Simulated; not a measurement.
The system is YbSe.

```
CELL_PARAMETERS angstrom
0.00000 2.93350 2.93350
2.93350 0.00000 2.93350
2.93350 2.93350 0.00000
ATOMIC_POSITIONS crystal
Yb 0.00000 0.00000 0.00000
Se 0.50000 0.50000 0.50000
```

Base run:

```yaml
Program: an electronic-structure code
Functional: PBEsol
Potentials_or_basis: all-electron LAPW, non-relativistic
Cutoff: 220 eV (chosen from the basis error)
Basis_error_allowed: 0.001 eV/atom
k_mesh: 8 × 8 × 8
Occupations: fermi-dirac, width 0.05 eV
Spin: collinear spin, ferromagnetic start
Starting_moments: "[1.0, 0.0] μB"
```

Its results: pressure 4.6 GPa; net moment 0.00 μB per cell.

The run is repeated on the same cell with these changes: potentials or basis from all-electron LAPW, non-relativistic to all-electron PAW datasets made for the crystal. What comes out?

Pressure -3.5 GPa; net moment 0.00 μB per cell.

Caveats: an open f shell can end in a state above the lowest; the starting moments weren't kept; relativity is left out, which matters for the heavier elements (some runs).

The runs don't all hold the same shells in valence.

Of two timed runs behind this (PBEsol band structure; inputs of 2 atoms), the shorter took 26 s of wall time and the longer 27 s, on 2 threads of Intel Xeon Platinum 8259CL (Skylake/Cascade Lake). The hosts were shared, so the times are rough. The program was a development build.
